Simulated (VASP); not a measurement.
# GaAs (P6_3mc) in VASP: further runs

One crystal, GaAs, is run at these levels: PBE, PBEsol; tasks: single point.

Everything below comes from runs of VASP 6.6.1. Logs are shortened: lines on timing, memory, paths and dates and some standing lists are left out, and cuts for length are marked.

**1. The structure**

It takes space group P6_3mc (No. 186, hexagonal). The conventional cell has a = 3.994 Å, b = 3.994 Å, c = 6.586 Å, α = 90.00°, β = 90.00°, γ = 120.00°. Around Ga (site symmetry 3m) lie 4 As at 2.45 to 2.46 Å. As (site symmetry 3m) has 4 Ga at 2.45 to 2.46 Å as nearest neighbours.

Measurements of this composition are mostly on another form, of space group No. 216.

**2. Single point, PBE**

File INCAR:

```
SYSTEM = GaAs
  PREC = Accurate
  ENCUT = 520
  EDIFF = 1E-6
  ISMEAR = 0
  SIGMA = 0.1
  LREAL = .False.
  LASPH = .True.
  NELM = 80
  ALGO = Normal
  ISIF = 2
  LWAVE = .False.
  LCHARG = .False.
  GGA = PE
  NBANDS = 26
```

File KPOINTS:

```
Automatic mesh
0
Gamma
  9 9 4
  0 0 0
```

File POSCAR:

```
GaAs
1.0
    3.9935904432      0.0000000000      0.0000000000
   -1.9967952216      3.4585507761      0.0000000000
    0.0000000000      0.0000000000      6.5861091900
Ga As
2 2
Direct
    0.3333333300      0.6666666700      0.9999841000
    0.6666666700      0.3333333300      0.4999841000
    0.3333333300      0.6666666700      0.3740159000
    0.6666666700      0.3333333300      0.8740159000
```

Potentials or basis: VASP PAW PBE potentials, release 64 (Ga_d, As).

Started as:

```sh
$ cat potpaw_PBE.64/Ga_d/POTCAR potpaw_PBE.64/As/POTCAR > POTCAR
$ mpirun -np 1 vasp_std > vasp.out
```

OUTCAR:

```text
SYSTEM = GaAs
   PREC = Accurate
   ENCUT = 520
   EDIFF = 1E-6
   ISMEAR = 0
   LREAL = .False.
   LASPH = .True.
   NELM = 80
   ISIF = 2
   GGA = PE

 ion  position               nearest neighbor table
   1  0.333  0.667  1.000-   4 2.45   4 2.45   4 2.45   3 2.46
   2  0.667  0.333  0.500-   3 2.45   3 2.45   3 2.45   4 2.46
   3  0.333  0.667  0.374-   2 2.45   2 2.45   2 2.45   1 2.46
   4  0.667  0.333  0.874-   1 2.45   1 2.45   1 2.45   2 2.46

  LATTYP: Found a hexagonal cell.
 ALAT       =     3.9935904432
 C/A-ratio  =     1.6491699096

  Lattice vectors:

 A1 = (   3.9935904432,   0.0000000000,   0.0000000000)
 A2 = (  -1.9967952216,   3.4585507761,   0.0000000000)
 A3 = (   0.0000000000,   0.0000000000,   6.5861091900)

Analysis of symmetry for initial positions (statically):
=====================================================================
 Subroutine PRICEL returns:
 Original cell was already a primitive cell.

 Routine SETGRP: Setting up the symmetry group for a
 hexagonal supercell.

 Subroutine GETGRP returns: Found 12 space group operations
 (whereof  6 operations were pure point group operations)
 out of a pool of 24 trial point group operations.

The static configuration has the point symmetry C_3v.
 The point group associated with its full space group is C_6v.

Analysis of symmetry for dynamics (positions and initial velocities):
=====================================================================
 Subroutine PRICEL returns:
 Original cell was already a primitive cell.

 Routine SETGRP: Setting up the symmetry group for a
 hexagonal supercell.

 Subroutine GETGRP returns: Found 12 space group operations
 (whereof  6 operations were pure point group operations)
 out of a pool of 24 trial point group operations.

The dynamic configuration has the point symmetry C_3v.
 The point group associated with its full space group is C_6v.

 Subroutine INISYM returns: Found 12 space group operations
 (whereof  6 operations are pure point group operations),
 and found     1 'primitive' translations

----------------------------------------------------------------------------------------

                                     Primitive cell

  volume of cell :      90.9676

[... 90 lines left out ...]
   ENCUT  =  520.0 eV  38.22 Ry    6.18 a.u.   7.43  7.43 12.25*2*pi/ulx,y,z
   NELM   =     80;   NELMIN=  2; NELMDL= -5     # of ELM steps
   EDIFF  = 0.1E-05   stopping-criterion for ELM
   LREAL  =      F    real-space projection
   EDIFFG = 0.1E-04   stopping-criterion for IOM
   NSW    =      0    number of steps for IOM
   IBRION =     -1    ionic relax: 0-MD 1-quasi-New 2-CG
   NFREE  =      0    steps in history (QN), initial steepest desc. (CG)
   ISIF   =      2    stress and relaxation
   ISYM   =      2    0-nonsym 1-usesym 2-fastsym
   POTIM  = 0.5000    time-step for ionic-motion
   TEBEG  =    0.0;   TEEND  =   0.0 temperature during run
   PSTRESS=    0.0 pullay stress
   NELECT =      36.0000    total number of electrons
   NUPDOWN=      -1.0000    fix difference up-down
   EMIN   =  10.00;   EMAX   =-10.00  energy-range for DOS
   EFERMI =   0.00;   METHOD = LEGACY
   ISMEAR =     0;   SIGMA  =   0.10  broadening in eV -4-tet -1-fermi 0-gaus
   EFERMI_NEDOS =   21; number of points for ismear=-14 and -15
   IALGO  =     38    algorithm
   IMIX   =      4    mixing-type and parameters
     AMIX     =   0.40;   BMIX     =  1.00
     AMIX_MAG =   1.60;   BMIX_MAG =  1.00
  volume/ion in A,a.u.               =      22.74       153.47
  Fermi-wavevector in a.u.,A,eV,Ry     =   1.201933  2.271323 19.655549  1.444642
  Thomas-Fermi vector in A             =   2.337728
   LORBIT       =      0    0 simple, 1 ext, 2 COOP (PROOUT), +10 PAW based schemes
   GGA     = PE    functional components
   LHFCALC =     F    Hartree Fock is set to
   AEXX    =    0.0000 exact exchange contribution
   IVDW    =     0    specifies the selected vdW correction
   LEPSILON=     F    determine dielectric tensor
   LRPA    =     F    only Hartree local field effects (RPA)
 non-spin polarized calculation
 Gauss-broadening in eV      SIGMA  =   0.10
  energy-cutoff  :      520.00
  volume of cell :       90.97
 maximum number of plane-waves:      2472
 NGX is ok and might be reduce to    30
   NGX = 15   NGY = 15   NGZ = 25

 number of electron      35.9999964 magnetization

 Free energy of the ion-electron system (eV)
  ---------------------------------------------------
  ext. energy  EPLUGINS =         0.00000000
  ---------------------------------------------------
  free energy    TOTEN  =       -16.46701143 eV

  energy without entropy =      -16.46700961  energy(sigma->0) =      -16.46701052

 E-fermi :   4.2093     XC(G=0):  -9.5528

 val. band max:        3.9658662943   @ k =   0.0000   0.0000   0.0000
 cond. band min:       4.4390802454   @ k =   0.0000   0.0000   0.0000
 fundamental gap:      0.4732139511
 Fermi energy:         4.2092684319

 k-point     1 :       0.0000    0.0000    0.0000
  band No.  band energies     occupation
      1     -11.0093      2.00000
      2     -10.9325      2.00000
      3     -10.9295      2.00000
      4     -10.9295      2.00000
      5     -10.9172      2.00000
      6     -10.9172      2.00000
[... 685 lines left out ...]
     25      11.6487      0.00000
     26      11.6502      0.00000

 [... further k-points ...]

------------------------ aborting loop because EDIFF is reached ----------------------------------------

  FORCE on cell =-STRESS in cart. coord.  units (eV):
  Direction    XX          YY          ZZ          XY          YZ          ZX
  --------------------------------------------------------------------------------------
  -------------------------------------------------------------------------------------
  Total        1.6760833      1.6760833      1.6234101      0.0000000      0.0000000      0.0000000
  in kB       29.5202198     29.5202198     28.5925058      0.0000000      0.0000000      0.0000000
  external PRESSURE =      29.2109818 kB  Pullay stress =       0.0000000 kB

 VOLUME and BASIS-vectors are now :
 -----------------------------------------------------------------------------
  energy-cutoff  :      520.00
  volume of cell :       90.97
      direct lattice vectors                 reciprocal lattice vectors
     3.993590443  0.000000000  0.000000000     0.250401240  0.144569223  0.000000000
    -1.996795222  3.458550776  0.000000000     0.000000000  0.289138447  0.000000000
     0.000000000  0.000000000  6.586109190     0.000000000  0.000000000  0.151834713

 POSITION                                       TOTAL-FORCE (eV/Angst)
 -----------------------------------------------------------------------------------
     -0.00000      2.30570      6.58600        -0.000000     -0.000000      0.014810
      1.99680      1.15285      3.29295         0.000000      0.000000      0.014810
     -0.00000      2.30570      2.46331         0.000000     -0.000000     -0.014810
      1.99680      1.15285      5.75636         0.000000      0.000000     -0.014810
 -----------------------------------------------------------------------------------
    total drift:                               -0.000008      0.000005      0.000148

  FREE ENERGIE OF THE ION-ELECTRON SYSTEM (eV)
  ---------------------------------------------------
  free  energy   TOTEN  =       -16.4670114307 eV

  energy  without entropy=      -16.4670096141  energy(sigma->0) =      -16.46701052
```

OSZICAR:

```text
N       E                     dE             d eps       ncg     rms          rms(c)
DAV:   1     0.244450139210E+03    0.24445E+03   -0.16858E+04  1884   0.195E+03
DAV:   2     0.129002194692E+02   -0.23155E+03   -0.22224E+03  2016   0.436E+02
DAV:   3    -0.158523334303E+02   -0.28753E+02   -0.28341E+02  2290   0.124E+02
DAV:   4    -0.167720184687E+02   -0.91969E+00   -0.91681E+00  2188   0.225E+01
DAV:   5    -0.167917816678E+02   -0.19763E-01   -0.19747E-01  2292   0.314E+00    0.408E+00
DAV:   6    -0.165026750324E+02    0.28911E+00   -0.48218E-01  2670   0.976E+00    0.235E+00
DAV:   7    -0.164646705053E+02    0.38005E-01   -0.24002E-01  2246   0.264E+00    0.780E-01
DAV:   8    -0.164663368712E+02   -0.16664E-02   -0.39775E-02  2200   0.243E+00    0.163E-01
DAV:   9    -0.164667596635E+02   -0.42279E-03   -0.54754E-03  2296   0.120E+00    0.669E-02
DAV:  10    -0.164668494698E+02   -0.89806E-04   -0.67509E-04  2128   0.232E-01    0.341E-02
DAV:  11    -0.164670107662E+02   -0.16130E-03   -0.29635E-04  2290   0.931E-02    0.942E-03
DAV:  12    -0.164670108925E+02   -0.12630E-06   -0.12894E-05  2224   0.285E-02    0.709E-03
DAV:  13    -0.164670114307E+02   -0.53821E-06   -0.34771E-06  1792   0.793E-03
   1 F= -.16467011E+02 E0= -.16467011E+02  d E =-.181658E-05
```

stdout:

```text
POSCAR found type information on POSCAR GaAs
 POSCAR found :  2 types and       4 ions
 scaLAPACK will be used
 LDA part: xc-table for (Slater+PW92), standard interpolation
 POSCAR, INCAR and KPOINTS ok, starting setup
 FFT: planning ... GRIDC
 FFT: planning ... GRID_SOFT
 FFT: planning ... GRID
 WAVECAR not read
 entering main loop
```

It took 39 s on 1 thread of Intel Xeon 6975P-C (Granite Rapids), shared host; peak memory 0.23 GiB.

What came out:

```yaml
Free_energy: -16.4670 eV
Pressure: 2.9 GPa
Largest_force: 0.015 eV/Å
Band_gap_on_the_k_mesh: 0.47 eV, direct
```

Forces on the atoms (eV/Å):
```
Ga   0.000  0.000  0.015
Ga   0.000  0.000  0.015
As   0.000  0.000 -0.015
As   0.000  0.000 -0.015
```

Caveat: an odd mesh through Γ misses points on the zone boundary, where band edges often lie. Expect the measured gap to be larger: semilocal functionals such as PBE lack the derivative discontinuity.

**3. Single point, PBE**

File INCAR:

```
PREC = Accurate ; ENCUT = 520
EDIFF = 1E-7 ; ISMEAR = 0
SIGMA = 0.1 ; LREAL = F
LASPH = T ; NELM = 100
ALGO = Fast ; ISIF = 2
LWAVE = F ; LCHARG = F
GGA = PE ; NBANDS = 26
```

File KPOINTS:

```
regular mesh
0
Gamma
  6 6 2
```

POSCAR is that of step 2.

Potentials or basis: VASP PAW PBE potentials, release 64 (Ga_d, As).

Started as:

```sh
$ cat potpaw_PBE.64/Ga_d/POTCAR potpaw_PBE.64/As/POTCAR > POTCAR
$ mpirun -np 1 vasp_std > vasp.out
```

Wall time 23 s (1 thread of Intel Xeon 6975P-C (Granite Rapids), shared host); peak memory 0.2 GiB.

Results (log left out):

```
Free energy            : -16.4595 eV
Pressure               : 2.9 GPa
Largest force          : 0.020 eV/Å
Band gap on the k mesh : 0.47 eV, direct
```

Forces on the atoms (eV/Å):
```
Ga   0.000  0.000  0.020
Ga   0.000  0.000  0.020
As   0.000  0.000 -0.020
As   0.000  0.000 -0.020
```

Stress tensor (GPa, compression positive):
```
3.04 0.00 0.00
0.00 3.04 0.00
0.00 0.00 2.62
```

Levels at points of the mesh, in eV from the valence-band top:
| k point | band 14 | band 15 | band 16 | band 17 | band 18 | band 19 | band 20 | band 21 | band 22 | band 23 |
| --- | --- | --- | --- | --- | --- | --- | --- | --- | --- | --- |
| (0.00, 0.00, 0.00) | -1.25 | -1.25 | -0.18 | 0.00 | 0.00 | 0.47 | 0.70 | 3.48 | 3.48 | 3.84 |
| (0.50, 0.00, 0.00) | -5.85 | -4.11 | -2.72 | -2.42 | -1.22 | 1.32 | 2.29 | 3.79 | 4.55 | 5.53 |
| (0.00, 0.00, 0.50) | -4.26 | -0.71 | -0.71 | -0.71 | -0.71 | 1.43 | 1.43 | 4.29 | 4.29 | 4.29 |
| (0.50, 0.00, 0.50) | -6.73 | -2.21 | -2.21 | -2.09 | -2.09 | 1.28 | 1.28 | 2.91 | 2.91 | 6.81 |

Caveat: the k mesh is coarse (spacing up to 0.48 Å⁻¹), so the values aren't converged.

**4. Single point, PBE**

File INCAR:

```
SYSTEM = GaAs
PREC = Accurate
ENCUT = 520
EDIFF = 1E-7
ISMEAR = -1
SIGMA = 0.029
LREAL = .False.
LASPH = .True.
NELM = 60
ALGO = Normal
ISIF = 2
LWAVE = .False.
LCHARG = .False.
GGA = PE
NBANDS = 26
```

File KPOINTS:

```
regular mesh
0
Gamma
  9 9 4
  0 0 0
```

File POSCAR:

```
GaAs
1.0
    3.9935904432      0.0000000000      0.0000000000
   -1.9967952216      3.4585507761      0.0000000000
    0.0000000000      0.0000000000      6.5861091900
Ga As
2 2
Direct
    0.3333333333      0.6666666667      0.9999841000
    0.6666666667      0.3333333333      0.4999841000
    0.3333333333      0.6666666667      0.3740159000
    0.6666666667      0.3333333333      0.8740159000
```

Started as:

```sh
$ cat potpaw_PBE.64/Ga_d/POTCAR potpaw_PBE.64/As/POTCAR > POTCAR
$ mpirun -np 1 vasp_std > vasp.out
```

It took 48 s on 1 thread of Intel Xeon 6975P-C (Granite Rapids), shared host; peak memory 0.23 GiB.

The run converged. Its results:

```yaml
Free_energy: -16.4670 eV
Pressure: 2.9 GPa
Largest_force: 0.015 eV/Å
Band_gap_on_the_k_mesh: 0.47 eV, direct
```

Forces in eV/Å, atoms in the order of the input:
```
Ga   0.000  0.000  0.015
Ga   0.000  0.000  0.015
As   0.000  0.000 -0.015
As   0.000  0.000 -0.015
```

Stress tensor (GPa, compression positive):
```
2.97 0.00 0.00
0.00 2.97 0.00
0.00 0.00 2.88
```

Levels at points of the mesh, in eV from the valence-band top:
```tsv
k point	band 14	band 15	band 16	band 17	band 18	band 19	band 20	band 21	band 22	band 23
(0.00, 0.00, 0.00)	-1.25	-1.25	-0.18	0.00	0.00	0.47	0.71	3.48	3.48	3.85
(0.00, 0.00, 0.50)	-4.26	-0.71	-0.71	-0.71	-0.71	1.43	1.43	4.29	4.29	4.29
```

Caveat: an odd mesh through Γ misses points on the zone boundary, where band edges often lie.

**5. Single point, PBEsol**

File INCAR:

```
PREC = Accurate ; ENCUT = 520
EDIFF = 1E-6 ; ISMEAR = -5
SIGMA = 0.1 ; LREAL = False
LASPH = True ; NELM = 60
ALGO = Fast ; ISIF = 2
LWAVE = False ; LCHARG = True
GGA = PS ; LELF = True
LVHAR = True ; NBANDS = 26
```

File KPOINTS:

```
Automatic mesh
0
Gamma
  3 2 5
```

POSCAR is that of step 4.

Started as:

```sh
$ cat potpaw_PBE.64/Ga_d/POTCAR potpaw_PBE.64/As/POTCAR > POTCAR
$ mpirun -np 1 vasp_std > vasp.out
```

It took 19 s on 1 thread of Intel Xeon 6975P-C (Granite Rapids), shared host; peak memory 0.2 GiB.

It converged, with:

- Free energy: -17.1112 eV
- Pressure: 1.1 GPa
- Largest force: 0.125 eV/Å
- Band gap on the k mesh: 0.38 eV, direct

Forces in eV/Å, atoms in the order of the input:
```
Ga   0.000  0.000  0.125
Ga   0.000  0.000  0.125
As   0.000  0.000 -0.125
As   0.000  0.000 -0.125
```

Stress tensor (GPa, compression positive):
```
 2.58  0.00  0.00
 0.00  2.58  0.00
 0.00  0.00 -1.76
```

Levels at points of the mesh, in eV from the valence-band top:
| k point | band 16 | band 17 | band 18 | band 19 | band 20 | band 21 |
| --- | --- | --- | --- | --- | --- | --- |
| (0.00, 0.00, 0.00) | -0.20 | 0.00 | 0.00 | 0.38 | 0.55 | 3.38 |
| (0.00, 0.50, 0.00) | -2.76 | -2.49 | -1.25 | 1.16 | 2.20 | 3.67 |

Caveat: the k mesh is coarse (spacing up to 0.91 Å⁻¹), so the values aren't converged; the PAW data sets were made with another functional, which shifts forces and pressure a little; an odd mesh through Γ misses points on the zone boundary, where band edges often lie.

**6. Summary**

```tsv
level	k mesh	smearing	mesh quality	gap on the mesh (eV)	pressure (GPa)	largest force (eV/Å)
PBE	9 × 9 × 4	gaussian 0.1 eV	not flagged	0.47	2.9	0.01
PBE	6 × 6 × 2	gaussian 0.1 eV	coarse	0.47	2.9	0.02
PBE	9 × 9 × 4	fermi-dirac 0.029 eV	not flagged	0.47	2.9	0.01
PBEsol	3 × 2 × 5	tetrahedron	coarse	0.38	1.1	0.13
```

Alike in all rows: task single point; potentials or basis VASP PAW PBE potentials, release 64 (Ga_d, As); no spin polarisation; cell as given; cutoff (eV) 520.

Caveats: some runs use coarse meshes; an odd mesh through Γ misses points on the zone boundary, where band edges often lie (some runs); the PAW data sets were made with another functional, which shifts forces and pressure a little (some runs).

Absolute energies hang on the potentials; compare differences alone.
